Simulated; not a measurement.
## A series in volume per atom on Ca

Results calculated with an electronic-structure code, not measured. Periodic Kohn-Sham DFT of a crystal at fixed atoms; pressure and stress are positive in compression; the energy is the free energy less that of spherical unpolarised free atoms; site moments are those in the method's own spheres, positive along +z.

Cell of the first row (space group Im-3m, No. 229):
```
CELL_PARAMETERS angstrom
-2.19470 2.19470 2.19470
2.19470 -2.19470 2.19470
2.19470 2.19470 -2.19470
ATOMIC_POSITIONS crystal
Ca 0.00000 0.00000 0.00000
```

Settings of every row: method frozen-core PAW; functional PBE; relativity scalar; k mesh 10x10x10; filling fermi-dirac; smearing width 0.05 eV; wave cutoff 420 eV; paw set soft_2.

Atom start moment: 0 on all atoms.

Limits: the cell was measured well above room temperature.

| row | volume per atom (Å³) | pressure (GPa) |
| --- | --- | --- |
| 1 | 42.283 | -0.048 |
| 2 | 44.059 | ? |
| 3 | 44.958 | -0.973 |
| 4 | 45.857 | -1.236 |
| 5 | 47.655 | -1.7 |

Question: what pressure should row 2 give?

Worked fit of pressure. Take u = (V_r/V)^(2/3) − 1 with V_r = 45.407 Å³ an atom, which is twice the finite (Eulerian) strain; such expansions in the strain, on which the Birch-Murnaghan equation of state is built, carry the rest volume and the bulk modulus. The shown rows have u = 0.04867, 0.00665, -0.00655, -0.0317. Least squares give pressure = −1.1071 + 19.909 × u + 38.07 × u² GPa; a straight line predicts inner rows, each left out in turn, worse (root mean square 0.039 against 0.00016 GPa). All shown rows lie on it to the printed digit. The withheld row has u = 0.02029, so the fit gives −1.1071 + 19.909 × (0.02029) + 38.07 × (0.02029)² = -0.687 GPa.

The calculation gave -0.686 GPa. The fit lies 0.001 GPa (0.061 % of the column's range) below it, one unit of the last digit.

Time and hardware: 5 timed runs behind this took 1.8 to 8.3 s of wall time each (median 1.9 s), on one thread (processor not recorded). The program was a development build.
